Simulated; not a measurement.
## TaN: the effect of functional

The system is TaN.

```
Ta N
1.0
     2.97666    0.00000    0.00000
    -1.48833    2.57787    0.00000
     0.00000    0.00000    2.92094
Ta N
1 1
Direct
  0.00000 0.00000 0.50000
  0.66667 0.33333 0.00000
```

The cell isn't the ideal one: volume scaled by 1.04.

Alike in all runs:

- Program: an electronic-structure code
- Task: single point
- Potentials or basis: all-electron LAPW, scalar-relativistic
- Basis error allowed: 0.001 eV/atom
- k mesh: 10 × 10 × 9
- Occupations: fermi-dirac, width 0.05 eV
- Spin: no spin polarisation

| functional | cutoff | pressure (GPa) |
| --- | --- | --- |
| LDA | 339 eV (chosen from the basis error) | -23.3 |
| PBEsol | 339 eV (chosen from the basis error) | -17.0 |
| r2SCAN | 340 eV (chosen from the basis error) | ? |

Q: What does the run with functional r2SCAN give?

A: Pressure -13.0 GPa.

Runs at the PBE level aren't shown here.

Time and hardware: 3 timed runs behind this (inputs of 2 atoms) needed 23 to 36 s of wall time each, on one thread of AMD EPYC 7R13 (Zen 3). The hosts were shared, so the times are rough. The program was a development build.
